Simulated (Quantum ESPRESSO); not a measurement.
# NiH2O2 under changes of volume

One of the cells (7.800 Å³/atom); the others are scaled copies at fixed shape and fractional positions:

```
CELL_PARAMETERS angstrom
3.12680 0.00000 0.00000
-1.56340 2.70789 0.00000
0.00000 0.00000 4.60600
ATOMIC_POSITIONS crystal
Ni 0.00000 0.00000 0.00000
O 0.66667 0.33333 0.78470
O 0.33333 0.66667 0.21530
H 0.66667 0.33333 0.54630
H 0.33333 0.66667 0.45370
```

* Program: Quantum ESPRESSO 7.5
* Functional: PBEsol
* Potentials or basis: GBRV 1.5 PBEsol
* Cutoff: 612 eV
* Density cutoff: 4898 eV
* k mesh: 10 × 10 × 6
* Occupations: fermi-dirac, width 0.05 eV
* Spin: collinear spin, ferromagnetic start
* Starting moments: [1.0, 0.0, 0.0, 0.0, 0.0] μB

```csv
volume (Å³/atom),energy over the lowest point (meV/atom),pressure (GPa)
7.332,?,?
7.488,38.39,-7.6
7.644,47.06,-10.5
7.800,58.41,-13.1
7.956,72.12,-15.4
8.112,87.94,-17.4
8.268,0.00,-18.7
```

Question: What does the run at 7.332 Å³/atom give?

Answer: Energy over the lowest point 32.69 meV/atom; pressure -4.4 GPa.

The energies don't lie on one smooth curve, so no fit is given. The run at 8.268 Å³/atom lies farthest off; its moment of 2.00 μB against 0.00 to 0.00 μB shows that it ended in another magnetic state.

Energies are extrapolated to zero smearing.

Caveats: a cell with one magnetic atom can't hold antiferromagnetic order, which such compounds often take (some runs).

Time and hardware: 7 timed runs behind this (PBEsol single point; inputs of 5 atoms) took 76 s to 1.9 min of wall time each (median 87 s), on 2 MPI ranks of AMD EPYC 7R43 (Zen 3). Launch command: `OMP_NUM_THREADS=1 mpirun -n 2 pw.x -nk 2 -in pw.in > pw.out`. The hosts were shared, so the times are rough.
